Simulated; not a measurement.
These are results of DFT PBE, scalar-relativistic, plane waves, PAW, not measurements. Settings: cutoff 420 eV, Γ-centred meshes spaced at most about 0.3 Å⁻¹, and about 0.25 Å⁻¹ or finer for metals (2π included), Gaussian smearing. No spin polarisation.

Each guess is relaxed in cell and atoms at zero pressure, on a coarse mesh first where it starts far from rest and then on a converged one. The steps can't lower the symmetry of the start, but it can rise. Energies are static (0 K, no zero-point motion).

Two unrelaxed guesses for InGa2N3:

A.

```cif
data_structure
_symmetry_space_group_name_H-M 'I4/mmm'
_symmetry_Int_Tables_number 139
_cell_length_a 3.5319
_cell_length_b 3.5319
_cell_length_c 14.9846
_cell_angle_alpha 90.000
_cell_angle_beta 90.000
_cell_angle_gamma 90.000
_cell_volume 186.92
loop_
_atom_site_label
_atom_site_type_symbol
_atom_site_symmetry_multiplicity
_atom_site_Wyckoff_symbol
_atom_site_fract_x
_atom_site_fract_y
_atom_site_fract_z
_atom_site_occupancy
In1 In 2 a 0.00000 0.00000 0.00000 1
Ga1 Ga 4 e 0.50000 0.50000 0.16667 1
N1 N 4 e 0.50000 0.50000 0.33333 1
N2 N 2 b 0.50000 0.50000 0.00000 1
```

B.

```cif
data_structure
_symmetry_space_group_name_H-M 'R-3m:H'
_symmetry_Int_Tables_number 166
_cell_length_a 5.2821
_cell_length_b 5.2821
_cell_length_c 13.3664
_cell_angle_alpha 90.000
_cell_angle_beta 90.000
_cell_angle_gamma 120.000
_cell_volume 322.96
loop_
_atom_site_label
_atom_site_type_symbol
_atom_site_symmetry_multiplicity
_atom_site_Wyckoff_symbol
_atom_site_fract_x
_atom_site_fract_y
_atom_site_fract_z
_atom_site_occupancy
In1 In 3 a 0.00000 0.00000 0.00000 1
Ga1 Ga 6 c 0.66667 0.33333 0.67488 1
N1 N 9 d 0.16667 0.33333 0.83333 1
```

Question: Which guess leads to the lower structure, and by how much?

Answer: A ends lower, by 0.75 eV/atom. A: I4/mmm at 15.6 Å³/atom → I4/mmm at 11.0 Å³/atom; B: R-3m at 17.9 Å³/atom → R-3m at 16.2 Å³/atom. Counting N atoms around Ga and In (those within 1.25 times the shortest such distance or 1.15 times the sum of covalent radii; a plus sign parts nearer from farther groups), the end of A has In 6, Ga 1+5 and the end of B has In 6, Ga 3. End of A. Conventional cell: a = 3.155 Å, c = 13.247 Å. Around In lie 6 N at 2.23–2.31 Å; Ga has 1 N at 2.04 Å and 5 N at 2.23–2.28 Å; N on a site of symmetry 4mm is surrounded by 1 Ga at 2.04 Å, 4 Ga at 2.23 Å and 1 In at 2.31 Å; 1 more site not described. End of B. Conventional cell: a = 5.887 Å, c = 9.727 Å. In has 6 N at 2.35 Å and 2 Ga at 2.60 Å; Ga is surrounded by 3 N at 1.96 Å and 1 In at 2.60 Å; around N lie 2 Ga at 1.96 Å and 2 In at 2.35 Å.

Ends held by symmetry can be saddle points. Neither end is the lowest form computed: that has In and Ga ordered on wurtzite sites, space group Cmc2_1 (No. 36), is reached from a Materials Project cell and lies 0.45 eV/atom below the better end. Even the lowest of the cells shown lies +0.21 eV/atom against the elements. Some structure types and database cells were kept out of the candidates from the start, so a known form may be missing.
